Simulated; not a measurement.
The system is ZrO2.

```
Zr O
1.0
     5.14870    0.00000    0.00000
     0.00000    5.20230    0.00000
    -0.84776    0.00000    5.25516
Zr O
4 8
Direct
  0.27620 0.46030 0.70900
  0.72380 0.96030 0.79100
  0.72380 0.53970 0.29100
  0.27620 0.03970 0.20900
  0.06940 0.16850 0.84630
  0.93060 0.66850 0.65370
  0.93060 0.83150 0.15370
  0.06940 0.33150 0.34630
  0.44900 0.74410 0.97920
  0.55100 0.24410 0.52080
  0.55100 0.25590 0.02080
  0.44900 0.75590 0.47920
```

```yaml
Program: an electronic-structure code
Task: relaxation of cell and atoms
Functional: BPBE
Potentials_or_basis: built-in PAW
Cutoff: "420 eV (not typed: the program's choice for these potentials)"
k_mesh: 5 × 5 × 5
Occupations: fermi-dirac, width 0.05 eV
Spin: no spin polarisation
```

At the start: volume 11.73 Å³/atom.

Where does the relaxation end?

It ends after 9 steps and the volume is 11.99 Å³/atom (+2.2 %); space group P2_1/c (No. 14, to 0.05 Å).

The path:
```tsv
step	energy change (eV)	largest force (eV/Å)	volume (Å³)
1	0.0000	0.1367	140.76
2	-0.0277	0.1018	144.10
3	-0.0335	0.0757	143.63
4	-0.0338	0.1627	143.91
5	-0.0366	0.0348	143.70
6	-0.0365	0.0043	143.78
7	-0.0514	0.0053	143.78
8	-0.0509	0.0013	143.92
9	-0.0515	0.0014	143.92
```

Final structure:
```yaml
crystal:
  lattice:
    - [5.18658, 0.00000, -0.02500]
    - [0.00000, 5.23959, 0.00000]
    - [-0.87952, 0.00000, 5.30022]
  atoms:
    - { symbol: Zr, position: [0.27585, 0.45624, 0.70987] }
    - { symbol: Zr, position: [0.72415, 0.95624, 0.79013] }
    - { symbol: Zr, position: [0.72415, 0.54376, 0.29013] }
    - { symbol: Zr, position: [0.27585, 0.04376, 0.20987] }
    - { symbol: O, position: [0.06519, 0.17319, 0.84963] }
    - { symbol: O, position: [0.93481, 0.67319, 0.65037] }
    - { symbol: O, position: [0.93481, 0.82681, 0.15037] }
    - { symbol: O, position: [0.06519, 0.32681, 0.34963] }
    - { symbol: O, position: [0.45093, 0.74323, 0.97588] }
    - { symbol: O, position: [0.54907, 0.24323, 0.52412] }
    - { symbol: O, position: [0.54907, 0.25677, 0.02412] }
    - { symbol: O, position: [0.45093, 0.75677, 0.47588] }
```

Caveat: the plane-wave basis is chosen anew once the cell has moved, so the energies of steps on either side of that aren't comparable; the pressure holds a Pulay correction of +0.7 GPa for the finite cutoff; the PAW data sets come from PBE, with cores solved anew for the run's functional, which leaves a small shift of forces and pressure.

The BPBE cell relaxation behind this (12 atoms in its input) took 2 min of wall time on 2 threads of Arm Neoverse V1, with a peak memory of 0.6 GiB. Command: `dft run input.yaml --threads 2 --pin off --max-ram 5120MiB --backend cpu --events-out ev --progress --plain --runs-dir out`. The host was shared, so the time is rough. The program was a development build.
